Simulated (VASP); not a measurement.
Cu3N:

```
CELL_PARAMETERS angstrom
3.80700 0.00000 0.00000
0.00000 3.80700 0.00000
0.00000 0.00000 3.80700
ATOMIC_POSITIONS crystal
Cu 0.50000 0.00000 0.00000
Cu 0.00000 0.50000 0.00000
Cu 0.00000 0.00000 0.50000
N 0.00000 0.00000 0.00000
```

```yaml
Program: VASP 6.6.1
Task: relaxation of cell and atoms
Functional: LDA
Potentials_or_basis: VASP PAW LDA potentials, release 64 (Cu, N)
Cutoff: 600 eV
k_mesh: 10 × 10 × 10
Occupations: methfessel-paxton, width 0.1 eV
Spin: no spin polarisation
```

At the start: pressure -7.9 GPa; volume 13.79 Å³/atom.

**Question.** Where does the relaxation end?

**Answer.** Over 3 steps the energy falls by 22.1 meV/atom and the volume is 12.95 Å³/atom (-6.1 %); space group Pm-3m (No. 221, to 0.05 Å).

Step by step:
| step | energy change (eV) | largest force (eV/Å) | pressure (GPa) | volume (Å³) |
| --- | --- | --- | --- | --- |
| 1 | 0.0000 | 0.0000 | -7.91 | 55.18 |
| 2 | -0.0545 | 0.0000 | 5.80 | 49.91 |
| 3 | -0.0885 | 0.0000 | 0.02 | 51.82 |

Final structure:
```
Cu N
1.0
     3.72816    0.00000    0.00000
     0.00000    3.72816    0.00000
     0.00000    0.00000    3.72816
Cu N
3 1
Direct
  0.50000 0.00000 0.00000
  0.00000 0.50000 0.00000
  0.00000 0.00000 0.50000
  0.00000 0.00000 0.00000
```

Caveat: the run has no spin polarisation.

Run time: the LDA cell relaxation behind this (4 atoms in its input) took 4.7 min of wall time on one MPI rank of AMD EPYC 7R43 (Zen 3). Launch command: `mpirun -np 1 vasp_std > vasp.out`. The host was shared with other jobs, which can slow a run.
